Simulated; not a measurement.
LiPd across functionals

```
Li Pd
1.0
     2.76700    0.00000    0.00000
    -1.38350    2.39629    0.00000
     0.00000    0.00000    4.14900
Li Pd
1 1
Direct
  0.66667 0.33333 0.00000
  0.00000 0.00000 0.50000
```

Atom numbers follow the list: Li1, Pd2.

The cell is COD entry 1540314, as deposited and not checked against the literature; nothing was relaxed.

Spin polarisation is left out, and whether a magnetic state lies lower isn't shown here.

One fixed cell is solved with several functionals by PAW (frozen-core files), scalar-relativistically. A positive pressure means that the functional wants a larger cell.

The PAW files were made with PBE; their cores are remade for each functional.

Numerical set-up: a Γ-centred 14×14×8 k mesh, Fermi–Dirac smearing of 0.05 eV, cutoff 420 eV, no spin polarisation.

Cutoffs: PBE 420 eV, LDA 420 eV, PBEsol 420 eV, r²SCAN 500 eV.

Problem. One of the runs gave P (GPa) = -0.09, lowest level at Γ above −25 eV, from the valence-band top or, without a gap, the Fermi level (eV) = -6.11. Which setting was it?
A. r²SCAN
B. LDA
C. PBE
D. PBEsol

Solution. A. The full set:
```tsv
setting	P (GPa)	lowest level at Γ above −25 eV, from the valence-band top or, without a gap, the Fermi level (eV)
PBE	2.35	-5.90
LDA	-5.59	-5.96
PBEsol	-1.89	-5.96
r²SCAN	-0.09	-6.11
```

Time and hardware: 4 timed runs behind this (inputs of 2 atoms) took 6.2 to 26 s of wall time each, on one thread of Arm Neoverse V2 (where recorded). Some hosts were shared with other jobs. The program was a development build.
